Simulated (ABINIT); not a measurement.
A calculation with ABINIT 10.8.3 (patched build) of ErSi2 (native input, structure from a POSCAR):

Contents of run.abi:

```
pp_dirpath "./"
pseudos "Er.GGA_PBE-JTH.xml, Si.GGA_PBE-JTH.xml"

structure "poscar:POSCAR"
natom 3

ecut 20.0
pawecutdg 40.0

kptopt 1
ngkpt 8 8 7
nshiftk 1
shiftk 0.0 0.0 0.0

ixc 11

nband 23
occopt 3
tsmear 0.05 eV

nsppol 2
spinat
     0.0000000000     0.0000000000     3.0000000000
     0.0000000000     0.0000000000     0.0000000000
     0.0000000000     0.0000000000     0.0000000000

nstep 100
tolvrs 1.0e-9

iomode 3
prtwf 0
prtden 0
prteig 0
prtebands 0
enunit 2
```

The input POSCAR:

```
ErSi2
1.0
    4.0700706060      0.0000000000      0.0000000000
   -2.0350353030      3.5247845400      0.0000000000
    0.0000000000      0.0000000000      3.8615268000
Er Si
1 2
Direct
    0.0000000000      0.0000000000      0.0000000000  Er
    0.3333333333      0.6666666667      0.5000000000  Si
    0.6666666667      0.3333333333      0.5000000000  Si
```

Potentials or basis: JTH PAW PBE v2.0.

The run is started by

```bash
$ abinit run.abi > log 2>&1
```

The cell comes from a database or a generator and needn't be the stable form of this composition.

Problem. Write the same calculation in another form: ASE script, structure from a POSCAR.

Solution. As run:

The input run.py:

```python
import json, os
import numpy as np
from ase.units import GPa
from ase.calculators.abinit import Abinit, AbinitProfile
from ase.io import read

atoms = read('POSCAR')
atoms.set_initial_magnetic_moments([3.0, 0.0, 0.0])

profile = AbinitProfile(command='abinit', pp_paths=[os.path.abspath('pseudos')])
params = dict(
    pps='pawxml', xc='PBE',
    ecut=544.2277,
    pawecutdg=1088.4554,
    kptopt=1,
    ngkpt=[8, 8, 7],
    nshiftk=1,
    shiftk=[0.0, 0.0, 0.0],
    ixc=11,
    nband=23,
    occopt=3,
    tsmear=0.05,
    nstep=100,
    tolvrs=1e-09,
    prtwf=0,
    prtden=0,
)

atoms.calc = Abinit(profile=profile, directory='run', **params)
energy = atoms.get_potential_energy()
forces = atoms.get_forces()
stress = atoms.get_stress()
print(f'energy {energy:.6f} eV')
print('forces (eV/A)')
print(np.round(forces, 5))
print('stress (GPa, Voigt, tension positive)', np.round(stress / GPa, 4))
json.dump(dict(energy=energy, forces=forces.tolist(), stress=stress.tolist(), cell=atoms.cell.tolist(), frac=atoms.get_scaled_positions(wrap=False).tolist()), open('results.json', 'w'))
```

POSCAR

```
ErSi2
1.0
    4.0700706060      0.0000000000      0.0000000000
   -2.0350353030      3.5247845400      0.0000000000
    0.0000000000      0.0000000000      3.8615268000
Er Si
1 2
Direct
    0.0000000000      0.0000000000      0.0000000000
    0.3333333333      0.6666666667      0.5000000000
    0.6666666667      0.3333333333      0.5000000000
```

Potentials or basis: JTH PAW PBE v2.0.

Command:

```console
$ python run.py
```

Both were run:

|  | native input, structure from a POSCAR | ASE script, structure from a POSCAR |
| --- | --- | --- |
| Pressure | 0.2 GPa | 0.2 GPa |
| Band gap on the k mesh | none (metal or under the smearing width) | none (metal or under the smearing width) |
| Net moment | 0.07 μB per cell | -0.07 μB per cell |
| Site moments | Er +0.04; Si +0.00 μB | Er -0.04; Si -0.00 μB |
| Valence electrons inside the program's atomic spheres | Er 19.87; Si 1.54 | Er 19.87; Si 1.54 |

Keys that steer only the numerical path or the files written may differ.

Caveat: the magnetic or orbital state may not be the lowest; the starting moments collapsed, and a magnetic state may lie lower; spin-orbit coupling is left out, which moves the levels of the heavy elements; without U or exact exchange the f levels are misplaced, which can close gaps and shift moments and volumes.

Of two timed runs behind this (PBE single point; inputs of 3 atoms), the shorter took 8.3 min of wall time and the longer 11 min, on one thread of Arm Neoverse V1. The hosts were shared, so the times are rough.
